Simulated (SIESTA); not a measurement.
Runs of SIESTA 5.4.2 on HgPd. The cell holds a slab with vacuum, 6 atoms: a = 3.030 Å, b = 3.030 Å, c = 24.230 Å, α = 90.00°, β = 90.00°, γ = 90.00°. 

| level | potentials or basis | gap on the mesh (eV) | largest force (eV/Å) |
| --- | --- | --- | --- |
| revPBE | PseudoDojo 0.4 standard (PBE files), DZP (energy shift 0.003 Ry; two zetas on semicore shells) | none | (a) |
| RPBE | PseudoDojo 0.4 standard (PBE files), DZP (energy shift 0.003 Ry; two zetas on semicore shells) | none | 0.60 |
| WC | PseudoDojo 0.4 standard (PBEsol files), DZP (energy shift 0.003 Ry; two zetas on semicore shells) | none | 0.48 |
| LDA | PseudoDojo 0.4 standard (LDA files), DZP (energy shift 0.003 Ry; two zetas on semicore shells) | none | (b) |
| AM05 | PseudoDojo 0.4 standard (PBEsol files), DZP (energy shift 0.003 Ry; two zetas on semicore shells) | none | 0.48 |
| BLYP | PseudoDojo 0.4 standard (PBE files), DZP (energy shift 0.003 Ry; two zetas on semicore shells) | none | 0.95 |
| PW91 | PseudoDojo 0.4 standard (PBE files), DZP (energy shift 0.003 Ry; two zetas on semicore shells) | none | 0.49 |
| PBEsol | PseudoDojo 0.4 standard (PBEsol files), DZP (energy shift 0.003 Ry; two zetas on semicore shells) | none | 0.46 |

Alike in all rows: task band structure; no spin polarisation; cell as given; k mesh 9 × 9 × 1; smearing fermi-dirac 0.05 eV; grid cutoff 800 Ry; energy shift 0.003 Ry.

Task: Estimate the missing entries.

Result: (a) 0.54; (b) 0.70.

Caveats: the valence orbitals were made in a potential fitted to the semicore shell under them, which widens gaps by tenths of an eV or more; spin-orbit coupling is left out, which moves the levels of the heavy elements; the basis of atomic orbitals isn't converged, which shifts pressures, moduli and gaps; the potentials were made for another functional, which shifts forces and pressure (some runs).

A k mesh can miss the band edges, and the runs leave out spin-orbit coupling on Hg, Pd.

A gap of «none» marks a metal or a gap under the smearing width.

Runs at the PBE level aren't shown here.

Timing: 8 timed runs behind this (inputs of 6 atoms) needed 1.7 to 4.4 min of wall time each (median 2 min), on one thread of Arm Neoverse V2. For example: LDA band structure, 1.7 min; BLYP band structure, 2 min; WC band structure, 2 min; RPBE band structure, 2.1 min; revPBE band structure, 2.2 min; AM05 band structure, 4.4 min. Launch command of the longest: `siesta < HgPd.fdf > HgPd.out 2>&1`. Each time covers all that its run computed. The hosts were shared with other jobs, which can slow a run.
